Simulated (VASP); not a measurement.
LaTe:

```
CELL_PARAMETERS angstrom
0.00000 3.21800 3.21800
3.21800 0.00000 3.21800
3.21800 3.21800 0.00000
ATOMIC_POSITIONS crystal
La 0.00000 0.00000 0.00000
Te 0.50000 0.50000 0.50000
```

```yaml
Program: VASP 6.6.1
Task: single point
Functional: PBE
Potentials_or_basis: VASP PAW PBE potentials, release 64 (La, Te)
Cutoff: 520 eV
k_mesh: 7 × 7 × 7
Occupations: fermi-dirac, width 0.05 eV
Spin: no spin polarisation
```

On this cell: pressure 1.3 GPa; largest force zero by symmetry; band gap on the k mesh none (metal or under the smearing width).

The same run follows on a disturbed copy (atoms moved at random, drawn with an rms of 0.05 Å):

```
CELL_PARAMETERS angstrom
0.00000 3.21800 3.21800
3.21800 0.00000 3.21800
3.21800 3.21800 0.00000
ATOMIC_POSITIONS crystal
La 0.99319 0.00874 0.00306
Te 0.48979 0.50318 0.50677
```

What does the disturbed cell give?

The energy (extrapolated to zero smearing) moves by +1.2 meV/atom; pressure 1.3 GPa; largest force 0.167 eV/Å; band gap on the k mesh none (metal or under the smearing width).

Forces on the atoms (eV/Å):
```
La  -0.034  0.006 -0.164
Te   0.034 -0.006  0.164
```

Timing: of two timed runs behind this (PBE single point; inputs of 2 atoms), the shorter took 14 s of wall time and the longer 82 s, on one MPI rank of Intel Xeon 6975P-C (Granite Rapids). Launch command: `mpirun -np 1 vasp_std > vasp.out`. The hosts were shared with other jobs.
